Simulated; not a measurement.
# CsO: levels along high-symmetry lines

```xyz
4
Lattice="-2.1610 3.2150 3.7585 2.1610 -3.2150 3.7585 2.1610 3.2150 -3.7585" Properties=species:S:1:pos:R:3 pbc="T T T"
Cs    0.0000    0.0000    1.8793
Cs    0.0000    0.0000    5.6378
O     0.0000    3.9866    0.0000
O     0.0000    2.4434    0.0000
```

Atoms are numbered in the order listed.

The cell is COD entry 9008991, as deposited and not checked against the literature; nothing was relaxed.

Spin–orbit coupling is left out, though it moves levels of the heavy atoms by tenths of an eV or more.

Level of theory: DFT, PBE, all-electron LAPW, scalar-relativistic.

Settings: a Γ-centred 8×8×8 k mesh, Fermi–Dirac smearing of 0.01 eV, basis error target 0.5 meV/atom, no spin polarisation.

Points in fractions of the reciprocal vectors of this cell: Γ (0, 0, 0), X (0.5, 0.5, -0.5), F2 (0.333, 0.667, -0.333), Σ0 (-0.333, 0.333, 0.333), Y0 (0.433, -0.433, 0.433), U0 (0.567, 0.433, -0.433). The path joins them by straight lines in the order Γ–X–F2–Σ0–Γ–Y0–U0–X–Γ; legs that retrace an earlier one aren't tabulated. Energies are in eV from the top of the valence band.

Q: List the levels at Y0 between -5 and 5 eV.

A: -4.93, -3.67, -3.28, -0.62, -0.43, 2.25, 3.18, 4.08, 4.26, 4.98.

Q: List the levels at Σ0 between -5 and 5 eV.

A: -4.97, -3.28, -3.21, -0.61, -0.59, 2.84, 3.28, 4.53, 4.97.

Q: List the levels at X between -5 and 5 eV.

A: -4.93, -3.72, -3.26, -0.62, -0.43, 2.21, 3.31, 3.91, 4.12, 4.85.

Q: What is the band gap?

A: 1.80 eV, indirect from Γ to the line Γ–Y0 (0.433, -0.433, 0.433).

The run behind this (4 atoms in its input) needed 13 min on one thread of Arm Neoverse V1, with a peak memory of 2.1 GiB. Command: `dft run input.yaml --threads 1 --pin off --max-ram 4096MiB --backend cpu --events-out ev --progress --plain --runs-dir out`. The host was shared, and the program was a development build.
